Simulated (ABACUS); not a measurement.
# InP: equation of state with RPBE

The system is InP.

```
In P
1.0
     0.00000    2.93050    2.93050
     2.93050    0.00000    2.93050
     2.93050    2.93050    0.00000
In P
1 1
Direct
  0.00000 0.00000 0.00000
  0.75000 0.75000 0.75000
```

```yaml
Program: ABACUS 3.10.1
Task: equation of state
Functional: RPBE
Potentials_or_basis: PseudoDojo NC SR 0.5 PBE standard
Cutoff: 966 eV
Density_cutoff: 3864 eV
Basis: plane waves
k_mesh: 6 × 6 × 6
Occupations: fermi-dirac, width 0.05 eV
Spin: no spin polarisation
Radial_cutoff_of_the_potentials_pseudo_rcut: 10 bohr
SCF_threshold_on_the_density: 1e-08
Max_SCF_steps: 100
Eigensolver: dav
Mixing: broyden
Mixing_share: 0.7
Symmetry_key: 1
Bands: 13
```

```yaml
Equilibrium_volume: "27.15 Å³/atom (rough: see the caveat)"
Bulk_modulus: 55 GPa (rough)
```

Energy against volume, from the lowest point:
```csv
volume (Å³/atom),energy (meV/atom)
23.657,99.16
24.663,45.75
25.670,14.07
26.677,0.00
```

All runs of the series together: 9.8 s on 4 threads of AMD EPYC 9R45 (Zen 5), with other jobs on the host.

Caveat: the minimum lies near or beyond the end of the volumes run; the potentials were made for another functional, which shifts forces and pressure.
